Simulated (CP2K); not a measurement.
# Cr2C (P-3m1) in CP2K: reference runs, part 2 of 2

CP2K 2026.2. Earlier steps stand in the parts before.

**3. Single point, PBEsol, collinear spin, ferromagnetic start (atoms moved at random, drawn with an rms of 0.05 Å)**

Contents of cr2c_scf.inp:

```
&GLOBAL
  PROJECT cr2c_scf
  RUN_TYPE ENERGY_FORCE
  PRINT_LEVEL LOW
&END GLOBAL
&FORCE_EVAL
  METHOD QS
  STRESS_TENSOR ANALYTICAL
  &DFT
    BASIS_SET_FILE_NAME BASIS_MOLOPT_UCL
    BASIS_SET_FILE_NAME BASIS_MOLOPT_UZH
    POTENTIAL_FILE_NAME GTH_POTENTIALS
    UKS T
    MULTIPLICITY 7
    &MGRID
      CUTOFF 500
      REL_CUTOFF 60
      NGRIDS 5
    &END MGRID
    &QS
      METHOD GPW
      EPS_DEFAULT 1.0E-10
    &END QS
    &KPOINTS
      SCHEME MONKHORST-PACK 11 11 6
      GAMMA_CENTERED T
      SYMMETRY T
      SYMMETRY_BACKEND SPGLIB
    &END KPOINTS
    &SCF
      SCF_GUESS ATOMIC
      EPS_SCF 1.0E-6
      MAX_SCF 150
      ADDED_MOS 18 24
      CHOLESKY OFF
      EPS_EIGVAL 1.0E-7
      &DIAGONALIZATION ON
        ALGORITHM STANDARD
      &END DIAGONALIZATION
      &MIXING ON
        METHOD PULAY_MIXING
        ALPHA 0.4
        BETA 1.5
        NBUFFER 6
      &END MIXING
      &SMEAR ON
        METHOD FERMI_DIRAC
        ELECTRONIC_TEMPERATURE 580.23
      &END SMEAR
    &END SCF
    &XC
      &XC_FUNCTIONAL
        &PBE
          PARAMETRIZATION PBESOL
        &END PBE
      &END XC_FUNCTIONAL
    &END XC
    &PRINT
      &KPOINTS ON
      &END KPOINTS
      &MULLIKEN ON
      &END MULLIKEN
      &MO ON
        ENERGIES T
        OCCUPATION_NUMBERS T
        &EACH
          QS_SCF 0
        &END EACH
        ADD_LAST NUMERIC
      &END MO
      &LOWDIN ON
      &END LOWDIN
      &HIRSHFELD ON
        SHAPE_FUNCTION DENSITY
      &END HIRSHFELD
    &END PRINT
  &END DFT
  &SUBSYS
    &CELL
      A 2.8155361820 0.0000000000 0.0000000000
      B -1.4077680910 2.4383258589 0.0000000000
      C 0.0000000000 0.0000000000 4.2309159700
      PERIODIC XYZ
    &END CELL
    &COORD
      SCALED
      Cr  0.3386300000 0.6615220000 0.7629370000
      Cr  0.6638290000 0.3301090000 0.2481170000
      C   0.0048760000 -0.0002900000 0.4930530000
    &END COORD
    &KIND Cr
      BASIS_SET TZVP-MOLOPT-SR-GTH-q14
      POTENTIAL GTH-PBE-q14
      MAGNETIZATION 3.0
    &END KIND
    &KIND C
      BASIS_SET TZVP-MOLOPT-PBE-GTH-q4
      POTENTIAL GTH-PBE-q4
      POTENTIAL_FILE_NAME POTENTIAL_UZH
    &END KIND
    &PRINT
      &ATOMIC_COORDINATES ON
      &END ATOMIC_COORDINATES
      &CELL ON
      &END CELL
      &SYMMETRY ON
      &END SYMMETRY
    &END PRINT
  &END SUBSYS
  &PRINT
    &FORCES ON
    &END FORCES
    &STRESS_TENSOR ON
    &END STRESS_TENSOR
  &END PRINT
&END FORCE_EVAL
```

Potentials or basis: GTH_POTENTIALS Cr GTH-PBE-q14; POTENTIAL_UZH C GTH-PBE-q4; TZVP-MOLOPT-SR-GTH, TZVP-MOLOPT-PBE-GTH basis.

Launch:

```
> OMP_NUM_THREADS=1 cp2k.psmp -i cr2c_scf.inp -o cr2c_scf.out
```

cr2c_scf.out:

```text

 CP2K| version string:                                       CP2K version 2026.2
 CP2K| Input file name                                              cr2c_scf.inp

 GLOBAL| Force Environment number                                              1
 GLOBAL| Basis set file name                                    BASIS_MOLOPT_UCL
 GLOBAL| Potential file name                                      GTH_POTENTIALS
 GLOBAL| MM Potential file name                                     MM_POTENTIAL
 GLOBAL| Coordinate file name                                      __STD_INPUT__
 GLOBAL| Method name                                                        CP2K
 GLOBAL| Project name                                                   cr2c_scf
 GLOBAL| Run type                                                   ENERGY_FORCE
 GLOBAL| FFT library                                                       FFTW3
 GLOBAL| Diagonalization library                                       ScaLAPACK
 GLOBAL| Cholesky decomposition library                                ScaLAPACK
 GLOBAL| DGEMM library                                                      BLAS
 GLOBAL| Direct generalized diagonalization requested                          F
 GLOBAL| Matrix multiplication library                                 ScaLAPACK
 GLOBAL| Global print level                                                  LOW
 GLOBAL| Total number of message passing processes                             1
 GLOBAL| Number of threads for this process                                    1
 GLOBAL| CPU model name                                                  UNKNOWN

 CELL| Volume [angstrom^3]:                                            29.046062
 CELL| Vector a [angstrom]:       2.816     0.000     0.000   |a| =     2.815536
 CELL| Vector b [angstrom]:      -1.408     2.438     0.000   |b| =     2.815536
[... 821 lines left out ...]
                           Hirshfeld Charges

  #Atom  Element  Kind  Ref Charge     Population       Spin moment  Net charge
      1       Cr     1      14.000    6.906   6.906           -0.000      0.188
      2       Cr     1      14.000    6.905   6.905            0.000      0.190
      3       C      2       4.000    2.189   2.189            0.000     -0.378

  Total Charge                                                           -0.000
 !-----------------------------------------------------------------------------!

 LOWDIN POPULATION ANALYSIS

 #  Atom  Element  Kind  Atomic population (alpha,beta) Net charge  Spin moment
       1     Cr       1         7.108282     7.108341    -0.216623    -0.000059
       2     Cr       1         7.138413     7.138359    -0.276771     0.000054
       3     C        2         1.753303     1.753302     0.493394     0.000001
 # Total charge and spin       15.999998    16.000002     0.000000    -0.000005

 ENERGY| Total FORCE_EVAL ( QS ) energy [hartree]           -179.132198387214743

 FORCES| Atomic forces [hartree/bohr]
 FORCES|   Atom     x               y               z               |f|
 FORCES|      1 -1.86082680E-03  1.97703416E-03 -1.99227286E-02   2.01068758E-02
 FORCES|      2  4.20468748E-03  1.45646960E-03  8.67323375E-04   4.53353618E-03
 FORCES|      3 -2.37669151E-03 -3.44020227E-03  1.81738911E-02   1.86486989E-02
 FORCES| Sum    -3.28308282E-05 -6.69850361E-06 -8.81514164E-04
 FORCES| Total atomic force                                       8.82150755E-04

 STRESS| Analytical stress tensor [bar]
 STRESS|                        x                   y                   z
 STRESS|      x       -5.89661655976E+04   5.03169616612E+03  -1.43509332854E+04
 STRESS|      y        5.03169616612E+03  -5.97524283269E+04   1.50364495087E+03
 STRESS|      z       -1.43509332854E+04   1.50364495087E+03  -4.70153850193E+04
 STRESS| 1/3 Trace                                            -5.52446596479E+04
 STRESS| Determinant                                          -1.52240203240E+14

 STRESS| Eigenvectors and eigenvalues of the analytical stress tensor [bar]
 STRESS|                        1                   2                   3
 STRESS| Eigenvalues  -7.08267538909E+04  -5.75715287059E+04  -3.73356963469E+04
 STRESS|      x          -0.767402071910      0.307014451580     -0.562882036086
 STRESS|      y           0.415031080797      0.907024063728     -0.071109421246
 STRESS|      z          -0.488715931805      0.288183056995      0.823472685437
```

Hardware: 1 thread of Arm Neoverse V2, shared host.

Results:

```
Free energy       : -4874.4350 eV
Pressure          : -5.5 GPa
Largest force     : 1.034 eV/Å
Net moment        : 0.00 μB per cell
Absolute moment   : 0.00 μB per cell
Mulliken charges  : Cr -0.06, -0.10; C +0.15 e
Hirshfeld charges : Cr +0.19; C -0.38 e
```

Forces in eV/Å, atoms in the order of the input:
```
Cr  -0.096  0.102 -1.024
Cr   0.216  0.075  0.045
C   -0.122 -0.177  0.935
```

Caveat: the starting moments collapsed, and a magnetic state may lie lower; Mulliken charges move with the basis; the potentials were made for another functional, which shifts forces and pressure; the basis of atomic orbitals isn't converged, which shifts pressures, moduli and gaps.
